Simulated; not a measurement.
Here is a calculation.

input.yaml

```yaml
crystal:
  lattice:
    - [3.086, 0.0, 0.0]
    - [-1.543, 2.6725543961, 0.0]
    - [0.0, 0.0, 3.306]
  atoms:
    - { symbol: Nb, position: [0.0, 0.0, 0.0] }
    - { symbol: B, position: [0.6666666667, 0.3333333333, 0.5] }
    - { symbol: B, position: [0.3333333333, 0.6666666667, 0.5] }
hamiltonian:
  xc: revpbe
  pseudopotentials: { kind: nc_fr, accuracy: standard }
  hubbard: { sites: [{ species: Nb, l: d, u_eff: 4.5 }], projectors: atomic }
magnetization:
  noncollinear: true
  spin_orbit: true
kpoints:
  mp_grid: { grid: [10, 10, 8] }
scf:
  occupations: { method: gaussian, width: 0.1 }
output:
  forces: true
  stress: true
  eigenvalues: true
```

Potentials or basis: PseudoDojo standard (PBE files).

The run is started by

```console
$ dft run input.yaml --threads 2 --pin off --max-ram 5120MiB --backend cpu --events-out ev --progress --plain --runs-dir out
```

(1) What does it give for the pressure?

(2) What does it give for the band gap on the k mesh?

## Answers

(1) -0.5 GPa.

(2) none (metal or under the smearing width).

Caveat: the potentials were made for another functional, which shifts forces and pressure; U without spin polarisation on a metal has little footing; the U is typed as a test and isn't derived for this compound.

Timing: a run of the revPBE+U single point with spin-orbit coupling behind this (3 atoms in its input) took 13 s of wall time on 2 threads of Intel Xeon Platinum 8488C (Sapphire Rapids), with a peak memory of 0.98 GiB. The host was shared with other jobs. The program was a development build.
